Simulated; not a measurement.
**HfMoC2: convergence with k mesh**

Input of the first run (k mesh 3 × 3 × 2); the others differ in this setting and in those tied to it:

input.yaml

```yaml
crystal:
  lattice:
    - [3.191423, 0.0, 0.0]
    - [0.0, 3.191423, 0.0]
    - [0.0, 0.0, 4.485164]
  atoms:
    - { symbol: Hf, position: [-0.008724, 0.001195, -0.009397] }
    - { symbol: Mo, position: [0.507081, 0.498439, 0.505481] }
    - { symbol: C, position: [0.490226, 0.477247, 0.01013] }
    - { symbol: C, position: [0.011342, -0.006331, 0.496039] }
hamiltonian:
  xc: pbesol
  pseudopotentials: { kind: paw }
kpoints:
  mp_grid: { grid: [3, 3, 2] }
scf:
  occupations: { method: gaussian, width: 0.05 }
output:
  forces: true
  stress: true
  eigenvalues: true
```

Potentials or basis: built-in PAW.

Command:

```bash
$ dft run input.yaml --threads 2 --pin off --max-ram 5632MiB --backend cpu --events-out ev --progress --plain --runs-dir out
```

The cell isn't the ideal one: atoms moved at random, drawn with an rms of 0.05 Å.

The cell comes from a database or a generator and needn't be the stable form of this composition.

Hardware: 2 threads of Arm Neoverse V1, on a shared host.

Question: The values tried are 3 × 3 × 2, 3 × 3 × 3, 4 × 4 × 3, 5 × 5 × 4, 6 × 6 × 5, 8 × 8 × 6, 9 × 9 × 7, 11 × 11 × 8, 14 × 14 × 10, loosest first. From which on does the pressure stay within 0.1 GPa of the tightest run that finished?

Answer: From 8 × 8 × 6 on.

| k mesh | energy less the tightest run, at zero smearing (meV/atom) | pressure (GPa) | largest force (eV/Å) | SCF cycles | CPU time (s) | peak memory (GiB) |
| --- | --- | --- | --- | --- | --- | --- |
| 3 × 3 × 2 | 62.16 | -7.72 | 1.029 | 8 | 2.1 | 0.31 |
| 3 × 3 × 3 | 105.52 | -6.43 | 0.936 | 8 | 2.5 | 0.32 |
| 4 × 4 × 3 | 23.01 | -7.87 | 1.044 | 8 | 4 | 0.34 |
| 5 × 5 × 4 | -5.39 | -8.06 | 1.098 | 7 | 7 | 0.38 |
| 6 × 6 × 5 | 6.31 | -7.83 | 1.185 | 7 | 12 | 0.42 |
| 8 × 8 × 6 | 0.06 | -8.37 | 1.291 | 7 | 23 | 0.52 |
| 9 × 9 × 7 | 0.04 | -8.33 | 1.222 | 6 | 33 | 0.6 |
| 11 × 11 × 8 | -5.65 | -8.30 | 1.233 | 7 | 59 | 0.79 |
| 14 × 14 × 10 | 0.00 | -8.33 | 1.224 | 7 | 120 | 1.3 |

Not settled before the last step: the energy (to 1 meV/atom), the largest force (to 0.005 eV/Å). Meshes of other sizes hit other points, so gaps and Fermi surfaces needn't settle smoothly. The tightest run that finished is the yardstick and may itself not be fully converged.

Caveat, for the tightest run too: the PAW data sets come from PBE, with cores solved anew for the run's functional, which leaves a small shift of forces and pressure. Spin-orbit coupling is left out, which matters for the levels of Hf.
